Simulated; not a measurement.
# YSb (Fm-3m): settings compared, part 2 of 2

Earlier steps stand in the parts before.

## 4. Phonons, PBE

Contents of input.yaml:

```yaml
crystal:
  lattice:
    - [0.0, 3.095, 3.095]
    - [3.095, 0.0, 3.095]
    - [3.095, 3.095, 0.0]
  atoms:
    - { symbol: Sb, position: [0.0, 0.0, 0.0] }
    - { symbol: "Y", position: [0.5, 0.5, 0.5] }
kpoints:
  mp_grid: { grid: [6, 6, 6] }
scf:
  occupations: { method: fermi_dirac, width: 0.05 }
hamiltonian:
  xc: pbe
  pseudopotentials: { kind: all_electron, lapw: { basis_error: 0.001 } }
output: {}
phonons:
  method: fd
  supercell: [1, 1, 1]
```

Potentials or basis: all-electron LAPW, scalar-relativistic.

Run with:

```console
dft run input.yaml --threads 1 --pin off --max-ram 3072MiB --backend cpu --events-out ev --progress --plain --runs-dir out
```

Log:

```text
Warning: RAYON_NUM_THREADS=1 ignored (pool sized by the plan → 1); use --threads N
LAPW: plane waves up to 7.166 Å⁻¹, error target 1.0e-3 eV per atom; small_component_spin mean_spin; Y in spheres of 1.457 Å, 27 of its electrons in bands, Dirac shells []; Sb in spheres of 1.545 Å, 23 of its electrons in bands, Dirac shells [] (how accurate: hamiltonian.pseudopotentials.lapw.basis_error, Limitations)
Engine: dft, aarch64-unknown-linux-gnu
Pseudopotentials: kind: all_electron
Pseudopotential: Sb, LAPW, valence charge 23, lapw/all_electron/scalar/gaussian/Sb, Koelling and Harmon's equation, gaussian nucleus
Pseudopotential: Y, LAPW, valence charge 27, lapw/all_electron/scalar/gaussian/Y, Koelling and Harmon's equation, gaussian nucleus
Functional definition: PBE
  parameter kappa = 0.804
  parameter beta = 0.06672455060314922
  exchange = pbe_x(kappa = kappa, mu = beta*pi^2/3)
  correlation = pbe_c(beta = beta)
Crystal: 2 atoms, lattice volume = 59.294 Å³
Basis set: ecut = 195.65539664503234 eV, 339 PW (Γ), exchange–correlation at level 2
Bands: 30, of which v1, the nominal top of the filled ones, is band 25 counted from 1 (24 counted from 0)
Symmetry: 48 space group operations
k-points: 16 of 216
Non-local potential: Sb, projectors of the file, none
Non-local potential: Y, projectors of the file, none
Initial density: superposition of atomic densities (chi_scale 0.1, normalization cell, long waves kept (reshape's long-wave potential 0.00 eV rms))
Initial wavefunctions: plane waves of lowest kinetic energy (no species holds an atomic orbital)
Functional: x = pbe(κ = 0.804, μ = 0.2195149727645171), c = pbe(β = 0.06672455060314922)
iter 1 solved again at ethr=1.14e-3 eV; its pass at ethr=1.00e-1 eV (dr2=5.71e-1 eV) is discarded
SCF iter   1: F=—  HF=-268489.985022 eV  |F-HF|=—  |Δ(HF+E_count)|=         —  Δρ=2.08e-2  dr2=5.71e-1  ethr=1.14e-3  ⟨swp⟩=2.2  Hψ=2862  notcnv=0
preconditioner: auto → none  [insulator: Δε(μ)=0.302 eV  Ē_g=7.126 eV  σ=0.050 eV  W_gap=0.91  n_scr=14 (ndim 8)  ℏωp=13.6 eV  f_vac=0.000  D(μ)=0.11/eV (n_scr^D=0)  ε∞_Penn≈4.7]
iter 2 solved again at ethr=2.43e-5 eV; its pass at ethr=1.14e-3 eV (dr2=1.22e-2 eV) is discarded
SCF iter   2: F=—  HF=-268489.866949 eV  |F-HF|=—  |Δ(HF+E_count)|=   1.18e-1  Δρ=5.55e-3  dr2=1.22e-2  ethr=2.43e-5  ⟨swp⟩=2.0  Hψ=2511  notcnv=0
SCF iter   3: F=—  HF=-268489.863681 eV  |F-HF|=—  |Δ(HF+E_count)|=         —  Δρ=3.90e-3  dr2=1.38e-2  ethr=2.43e-5  ⟨swp⟩=2.7  Hψ=1548  notcnv=0
the basis was enlarged: its passes take 81.5 KiB over the memory plan, 1 of 1 planned eigensolver slots
SCF iter   4: F=—  HF=-268489.866271 eV  |F-HF|=—  |Δ(HF+E_count)|=   2.59e-3  Δρ=6.94e-4  dr2=2.09e-4  ethr=2.43e-5  ⟨swp⟩=2.0  Hψ=1454  notcnv=0
SCF iter   5: F=—  HF=-268489.866438 eV  |F-HF|=—  |Δ(HF+E_count)|=   1.67e-4  Δρ=9.57e-5  dr2=3.63e-6  ethr=4.18e-7  ⟨swp⟩=2.9  Hψ=1490  notcnv=0
SCF iter   6: F=—  HF=-268489.866444 eV  |F-HF|=—  |Δ(HF+E_count)|=   5.91e-6  Δρ=1.51e-5  dr2=6.51e-8  ethr=7.26e-9  ⟨swp⟩=3.0  Hψ=1505  notcnv=0
SCF iter   7: F=—  HF=-268489.866444 eV  |F-HF|=—  |Δ(HF+E_count)|=   2.55e-7  Δρ=2.81e-6  dr2=2.22e-9  ethr=1.30e-10  ⟨swp⟩=3.0  Hψ=1563  notcnv=0
SCF iter   8: F=-268489.866444 eV  HF=-268489.866444 eV  |F-HF|=1.16e-10  |Δ(HF+E_count)|=   1.07e-8  Δρ=2.61e-7  dr2=2.63e-11  ethr=5.98e-12 (applied; sched 4.44e-12)  ⟨swp⟩=3.0  Hψ=1562  notcnv=0
SCF 1 converged in 8 iterations: F = -268489.866444 eV  dr2 = 2.63e-11
Symmetry: 8 space group operations
k-points: 30 of 216 (time reversal used)
Initial density: handed on by an earlier stage of this run
Initial wavefunctions: plane waves of lowest kinetic energy (no species holds an atomic orbital; no wavefunctions were taken with the density)
iter 1 solved again at ethr=4.39e-7 eV; its pass at ethr=1.00e-1 eV (dr2=2.20e-4 eV) is discarded
SCF iter   1: F=—  HF=-268489.866277 eV  |F-HF|=—  |Δ(HF+E_count)|=         —  Δρ=3.77e-4  dr2=2.12e-4  ethr=4.39e-7  ⟨swp⟩=5.0  Hψ=6867  notcnv=0
preconditioner: auto → Kerker (q_TF=auto, 2.652 Å⁻¹)  [metal: Δε(μ)=0.102 eV  Ē_g=6.758 eV  σ=0.050 eV  W_gap=0.45  n_scr=14 (ndim 8)  ℏωp=13.6 eV  f_vac=0.008  D(μ)=0.59/eV (n_scr^D=0)]
SCF iter   2: F=—  HF=-268489.866232 eV  |F-HF|=—  |Δ(HF+E_count)|=   4.57e-5  Δρ=2.50e-4  dr2=9.23e-5  ethr=4.24e-7  ⟨swp⟩=2.0  Hψ=2728  notcnv=0
SCF iter   3: F=—  HF=-268489.866210 eV  |F-HF|=—  |Δ(HF+E_count)|=   2.19e-5  Δρ=1.13e-4  dr2=2.01e-5  ethr=1.85e-7  ⟨swp⟩=2.0  Hψ=2728  notcnv=0
iter 4 solved again at ethr=2.93e-10 eV; its pass at ethr=4.02e-8 eV (dr2=1.46e-7 eV) is discarded
SCF iter   4: F=—  HF=-268489.866205 eV  |F-HF|=—  |Δ(HF+E_count)|=   4.94e-6  Δρ=1.71e-5  dr2=1.46e-7  ethr=2.93e-10  ⟨swp⟩=2.4  Hψ=4572  notcnv=0
SCF iter   5: F=—  HF=-268489.866205 eV  |F-HF|=—  |Δ(HF+E_count)|=   1.52e-7  Δρ=6.39e-6  dr2=2.22e-8  ethr=2.92e-10  ⟨swp⟩=2.7  Hψ=2762  notcnv=0
SCF iter   6: F=—  HF=-268489.866205 eV  |F-HF|=—  |Δ(HF+E_count)|=   1.83e-8  Δρ=2.28e-6  dr2=3.85e-9  ethr=4.44e-11  ⟨swp⟩=3.0  Hψ=2803  notcnv=0
SCF iter   7: F=-268489.866205 eV  HF=-268489.866205 eV  |F-HF|=1.16e-10  |Δ(HF+E_count)|=  4.66e-10  Δρ=5.73e-7  dr2=1.67e-10  ethr=7.69e-12  ⟨swp⟩=3.0  Hψ=2798  notcnv=0
SCF 2 converged in 7 iterations: F = -268489.866205 eV  dr2 = 1.67e-10
iter 1 solved again at ethr=1.26e-7 eV; its pass at ethr=1.00e-1 eV (dr2=6.28e-5 eV) is discarded
SCF iter   1: F=—  HF=-268489.866214 eV  |F-HF|=—  |Δ(HF+E_count)|=         —  Δρ=2.32e-4  dr2=5.49e-5  ethr=1.26e-7  ⟨swp⟩=5.4  Hψ=7355  notcnv=0
SCF iter   2: F=—  HF=-268489.866206 eV  |F-HF|=—  |Δ(HF+E_count)|=   7.67e-6  Δρ=1.45e-4  dr2=2.18e-5  ethr=1.10e-7  ⟨swp⟩=2.0  Hψ=2728  notcnv=0
SCF iter   3: F=—  HF=-268489.866205 eV  |F-HF|=—  |Δ(HF+E_count)|=   8.99e-7  Δρ=6.48e-5  dr2=5.11e-6  ethr=4.35e-8  ⟨swp⟩=2.0  Hψ=2729  notcnv=0
iter 4 solved again at ethr=2.13e-10 eV; its pass at ethr=1.02e-8 eV (dr2=1.07e-7 eV) is discarded
SCF iter   4: F=—  HF=-268489.866205 eV  |F-HF|=—  |Δ(HF+E_count)|=   6.33e-7  Δρ=1.11e-5  dr2=1.07e-7  ethr=2.13e-10  ⟨swp⟩=2.0  Hψ=4582  notcnv=0
SCF iter   5: F=—  HF=-268489.866205 eV  |F-HF|=—  |Δ(HF+E_count)|=   1.52e-8  Δρ=4.15e-6  dr2=1.36e-8  ethr=2.13e-10  ⟨swp⟩=2.4  Hψ=2739  notcnv=0
SCF iter   6: F=—  HF=-268489.866205 eV  |F-HF|=—  |Δ(HF+E_count)|=   3.32e-9  Δρ=1.92e-6  dr2=2.55e-9  ethr=2.71e-11  ⟨swp⟩=2.3  Hψ=2736  notcnv=0
SCF iter   7: F=-268489.866205 eV  HF=-268489.866205 eV  |F-HF|=1.16e-10  |Δ(HF+E_count)|=  5.24e-10  Δρ=4.93e-7  dr2=1.59e-10  ethr=5.74e-12 (applied; sched 5.10e-12)  ⟨swp⟩=3.0  Hψ=2806  notcnv=0
SCF 3 converged in 7 iterations: F = -268489.866205 eV  dr2 = 1.59e-10
SCF converged after 8 iterations
Free energy (F): -268489.866444 eV
Harris-Foulkes:  -268489.866444 eV  (|F-HF|=1.16e-10)
Internal energy: -268489.861840 eV  (E = F + TS)
E sigma→0 (E₀):  -268489.864142 eV
Entropy (-TS):   -0.004604 eV (-2.302 meV/atom)
Fermi energy:    12.015831 eV
--- Per-component energies (eV) ---
  E_band       = -3934.688133
  E_kinetic    = 280873.362756
  E_xc         = -7630.159468
  E_electrostatic = -541733.065128  (all electrons and nuclei)
  E_smearing   = -0.004604  (= −TS)
  E_closure    = 0.000000  (closes the sum)
  E_atoms      = -268478.796381  (free atoms, spherical and without spin; not in F)
  Σ components = -268489.866444   (vs F -268489.866444, Δ=0.00e0)
  Basis errors (estimates in eV, not in F): energy 3.4e-4 per atom: plane waves 3.0e-4 (1.7e-4 summed), levels above the bands 4.3e-38, relativity 5.1e-8, radial functions 4.6e-5, core shells 6.6e-7; eigenvalues (radial functions only) 7.5e-7; not estimated: angular momenta, meshes, grids; target (lapw.basis_error) 1.0e-3; muffin-tin radii Y 1.457 Å, Sb 1.545 Å
--- Forces (eV/Å), atoms counted from 1 ---
  atom   1  Sb    -0.00000000     0.00000000    -0.00000000
  atom   2  Y      0.00000000    -0.00000000    -0.00000000
  max |Σ_I F_I| component: 1.91e-30 eV/Å
--- Band table (eV; the first three rows and the last of 16) ---
  k-point 0: bands = ["-269.2079", "-269.2079", "-269.2079", "-133.8204", "-133.8204", "-133.8204", "-133.8093", "-133.8093", "-130.9843", "-83.9527", "-83.9527", "-83.9527", "-30.7067", "-15.8015", "-15.8015", "-15.7693", "-15.7693", "-15.7693", "-10.6697", "-10.6697", "-10.6697", "2.3393", "12.9102", "12.9102", "12.9102", "13.2817", "13.2817", "13.2817", "13.8674", "13.8674"]
  k-point 1: bands = ["-269.2079", "-269.2079", "-269.2079", "-133.8204", "-133.8204", "-133.8204", "-133.8093", "-133.8093", "-130.9843", "-83.9527", "-83.9527", "-83.9527", "-30.7054", "-15.8033", "-15.8033", "-15.7692", "-15.7686", "-15.7686", "-10.6948", "-10.6676", "-10.6676", "2.6207", "10.9655", "11.7033", "11.7033", "13.6660", "13.6660", "13.8362", "15.4367", "15.4367"]
  k-point 2: bands = ["-269.2079", "-269.2079", "-269.2079", "-133.8204", "-133.8204", "-133.8204", "-133.8093", "-133.8093", "-130.9843", "-83.9527", "-83.9527", "-83.9527", "-30.7030", "-15.8069", "-15.8069", "-15.7689", "-15.7671", "-15.7671", "-10.7440", "-10.6633", "-10.6633", "3.3146", "8.9270", "10.7358", "10.7358", "14.3060", "14.4627", "14.4627", "17.2392", "17.5142"]
  k-point 15: bands = ["-269.2079", "-269.2079", "-269.2079", "-133.8204", "-133.8204", "-133.8204", "-133.8093", "-133.8093", "-130.9843", "-83.9528", "-83.9527", "-83.9527", "-30.7006", "-15.8035", "-15.7992", "-15.7694", "-15.7657", "-15.7637", "-10.7380", "-10.7141", "-10.6965", "3.6448", "9.4950", "10.2092", "10.2464", "13.5428", "14.9191", "15.2529", "15.7369", "16.0778"]
--- Phonons: 2 displaced members + reference (amplitude 0.01 Å, Σ member SCF iterations 14) ---
  symmetry images taken by strict's conditions (phonons.symmetry_images: auto; settled by no image being taken that strict refuses)
  ASR residual: 8.172e-5 → 0.000e0 eV/Å²; symmetrization residual: 1.808e-4 eV/Å²
  largest component of a force at the reference: 2.8e-30 eV/Å
  ASR residual per site (eV/Å²): 6.65e-6 8.17e-5
  Γ frequencies (cm⁻¹): 0.00 0.00 0.00 159.03 159.03 159.03
  density of states and harmonic sums: on the 17×17×17 q-mesh, interpolated from the force constants of a 1×1×1 supercell (no non-analytic term)
  largest difference from the sums on the solved wave vectors: F 5.94e-1 eV, S 8.52e-4 and C_V 2.58e-4 eV/K
  zero-point energy: 0.040651 eV/cell   skipped modes (ω ≤ 0): 3   left out of the sums: 1.02e-4 of the cell's modes: C_V's classical limit lies that fraction below 3 k_B per atom; for a crystal, a wire or a layer, F and S can be off by more, and a phonons.interpolated_qmesh denser along its periods is the remedy for the sampling
```

Run time: 26 s. Hardware: 1 thread of Arm Neoverse V2, shared host; peak memory 0.3 GiB.

What came out:

| Item | Value |
| --- | --- |
| Free energy | -268489.8664 eV |
| Band gap on the k mesh | none (metal or under the smearing width) |
| Highest phonon frequency at Γ | 159 cm⁻¹ |

Phonon frequencies in cm⁻¹ (negative: imaginary):
| q point | frequencies |
| --- | --- |
| (0.000, 0.000, 0.000) | 0 0 0 159 159 159 |

Caveat: the k mesh is thin for a metal, which can move the energy by tens of meV per atom; a metal's response needs a denser mesh. Spin-orbit coupling is left out, which matters for the levels of Sb.

## 5. The runs side by side

```csv
task,level,k mesh,cutoff (eV),gap on the mesh (eV)
phonons,PBEsol,6 × 6 × 6,195,none
band structure,LDA,8 × 8 × 8,182,-
phonons,PBE,6 × 6 × 6,196,none
```

Alike in all rows: potentials or basis all-electron LAPW, scalar-relativistic; no spin polarisation; cell as given; smearing fermi-dirac 0.05 eV; basis error allowed 0.001 eV/atom.

Caveats: the k mesh is thin for a metal, which can move the energy by tens of meV per atom (some runs); a metal's response needs a denser mesh (some runs); spin-orbit coupling is left out, which moves the levels of the heavy elements (some runs).

Compare energies only between runs with the same functional and basis.
